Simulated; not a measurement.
## SnIr under changes of volume

One of the cells (19.055 Å³/atom); the others are scaled copies at fixed shape and fractional positions:

```
Ir Sn
1.0
     3.98000    0.00000    0.00000
    -1.99000    3.44678    0.00000
     0.00000    0.00000    5.55600
Ir Sn
2 2
Direct
  0.00000 0.00000 0.50000
  0.00000 0.00000 0.00000
  0.66667 0.33333 0.75000
  0.33333 0.66667 0.25000
```

| Item | Value |
| --- | --- |
| Program | unnamed code |
| Functional | PBE |
| Potentials or basis | built-in PAW |
| Cutoff | 420 eV (not typed: the program's choice for these potentials) |
| k mesh | 8 × 8 × 5 |
| Occupations | fermi-dirac, width 0.05 eV |
| Spin | no spin polarisation |

```tsv
volume (Å³/atom)	energy over the lowest point (meV/atom)	pressure (GPa)
17.911	?	?
18.292	77.98	16.6
18.673	44.00	12.0
19.055	20.40	7.9
19.436	6.06	4.2
19.817	0.00	1.0
20.198	1.31	-2.0
```

Q: What does the run at 17.911 Å³/atom give?

A: Energy over the lowest point 123.64 meV/atom; pressure 21.8 GPa.

Worked out: A Birch-Murnaghan fit of order 3 (a polynomial in V^(-2/3)) to the other rows has its minimum at 19.93 Å³/atom with B0 = V·E''(V) = 156 GPa and B' = 4.9 at fixed shape and positions, which overstates the stiffness. It gives 123.57 meV/atom at 17.911 Å³/atom, against the run's 123.64, and -dE/dV = 21.8 GPa, against 21.8.

Energies are extrapolated to zero smearing.

Timing: 7 timed runs behind this (PBE single point; inputs of 4 atoms) took 2.3 to 3.1 s of wall time each (median 2.4 s), on one thread of Intel Xeon at 2.3 GHz. Launch command: `dft run input.yaml --threads 1 --pin off --max-ram 3584MiB --backend cpu --events-out ev --progress --plain --runs-dir out`. The hosts were shared, so the times are rough. The program was a development build.
